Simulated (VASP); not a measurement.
## SrTe: single point with PBEsol

SrTe:

```xyz
2
Lattice="3.9653 0.0000 0.0000 0.0000 3.9653 0.0000 0.0000 0.0000 4.2106" Properties=species:S:1:pos:R:3 pbc="T T T"
Sr    0.0000    0.0000    0.0000
Te    1.9826    1.9826    2.1053
```

The cell comes from a database or a generator and needn't be the stable form of this composition.

The cell isn't the ideal one: strain -0.030 along x and y, +0.030 along z, atoms carried along.

* Program: VASP 6.6.1
* Task: single point
* Functional: PBEsol
* Potentials or basis: VASP PAW PBE potentials, release 64 (Sr_sv, Te)
* Cutoff: 520 eV
* k mesh: 8 × 8 × 8
* Occupations: gaussian, width 0.03 eV
* Spin: no spin polarisation

```json
{
  "Pressure": "-0.7 GPa",
  "Band gap on the k mesh": "0.04 eV, direct"
}
```

Stress tensor (GPa, compression positive):
```
 1.24  0.00  0.00
 0.00  1.24  0.00
 0.00  0.00 -4.46
```

Levels at points of the mesh, in eV from the valence-band top:
```
           k point  band 6  band 7  band 8  band 9  band 10  band 11
(0.00, 0.00, 0.00)   -1.37   -0.71   -0.71    0.36     0.61     1.63
(0.50, 0.00, 0.00)   -4.64   -1.63   -0.90    1.53     3.75     4.77
(0.50, 0.50, 0.00)   -3.24   -3.24   -0.51    0.31     2.17     2.47
(0.00, 0.00, 0.50)   -4.70   -1.04   -1.04    1.38     4.10     4.56
(0.50, 0.00, 0.50)   -3.41   -3.20    0.00    0.04     2.83     2.88
(0.50, 0.50, 0.50)   -3.65   -3.65   -3.57    3.04     3.14     3.14
```

It took 42 s on 1 thread of Intel(R) Xeon(R) Platinum 8488C (Sapphire Rapids) (shared host), peak memory 0.22 GiB.

Caveat: the PAW data sets were made with another functional, which shifts forces and pressure a little; spin-orbit coupling is left out, which moves the levels of the heavy elements. A k mesh can miss the band edges.
